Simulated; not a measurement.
**CsO2: do energies and stresses tell the same story?**

The calculation used DFT PBEsol, scalar-relativistic, plane waves, PAW.

Settings: cutoff 420 eV, Γ-centred mesh 14×14×14 on the computed 3-atom cell, Gaussian smearing of 0.10 eV; collinear spin from starting moments 0 0.34 0.34 μB.

Relaxed cell: I4/mmm, a = 4.323 Å, b = 4.323 Å, c = 7.175 Å, α = 90.00°, β = 90.00°, γ = 90.00°, 3 atoms in the primitive cell. Whether it is the stable form of this composition wasn't checked.

Energies at zero smearing and pressures from the stress tensor, at volumes with shape and atoms relaxed:
```json
{"V (Å³/atom)": "19.668", "E − E(first) (meV/atom)": "0.00", "P (GPa)": "3.97"}
{"V (Å³/atom)": "20.338", "E − E(first) (meV/atom)": "-13.69", "P (GPa)": "2.68"}
{"V (Å³/atom)": "21.009", "E − E(first) (meV/atom)": "-22.43", "P (GPa)": "1.59"}
{"V (Å³/atom)": "21.679", "E − E(first) (meV/atom)": "-27.13", "P (GPa)": "0.72"}
{"V (Å³/atom)": "22.350", "E − E(first) (meV/atom)": "-28.46", "P (GPa)": "0.00"}
{"V (Å³/atom)": "23.020", "E − E(first) (meV/atom)": "-27.05", "P (GPa)": "-0.60"}
{"V (Å³/atom)": "23.691", "E − E(first) (meV/atom)": "-23.36", "P (GPa)": "-1.09"}
{"V (Å³/atom)": "24.585", "E − E(first) (meV/atom)": "-15.64", "P (GPa)": "-1.60"}
```

Question: Check P = −dE/dV between neighbouring volumes, and get the bulk modulus from the pressures alone.

Answer: With 1 eV/Å³ = 160.2 GPa:
```
middle V (Å³/atom)  −ΔE/ΔV (GPa) mean P (GPa)
            20.003         3.271         3.325
            20.673         2.088         2.135
            21.344         1.123         1.159
            22.014         0.318         0.360
            22.685        -0.337        -0.301
            23.355        -0.882        -0.845
            24.138        -1.384        -1.347
```

The two differ by 0.05 GPa at most. The mean of two end pressures misses the average over a step by about ΔV² P″/12, up to 0.02 GPa here; with that taken off 0.03 GPa remains. The stress is the derivative of the free energy, not of the energy at zero smearing, and with free energies 0.01 GPa remains. Around V = 22.350 Å³/atom, the two neighbours give B = −V ΔP/ΔV = 22.350 × 1.32 / 1.341 = 22.0 GPa, against B0 = 22.0 GPa from the Birch–Murnaghan fit of the energies.

Spin-orbit coupling is left out, which matters for the bands of heavy elements.

Only this magnetic start was tried.

Time and hardware: 8 of the runs behind this (inputs of 3 atoms) needed 1.9 to 5 min of wall time each (median 3.5 min), on one thread of Arm Neoverse V1. For example: PBEsol fixed-volume relaxation (6 runs), 2.5 to 5 min each; PBEsol cell relaxation, 4.7 min. Launch command: `dft run input.yaml --threads 1 --pin off --max-ram 2560MiB --backend cpu --events-out ev --progress --plain --runs-dir out`. The times give a sense of scale, and aren't a controlled comparison. The hosts were shared, and the program was a development build.
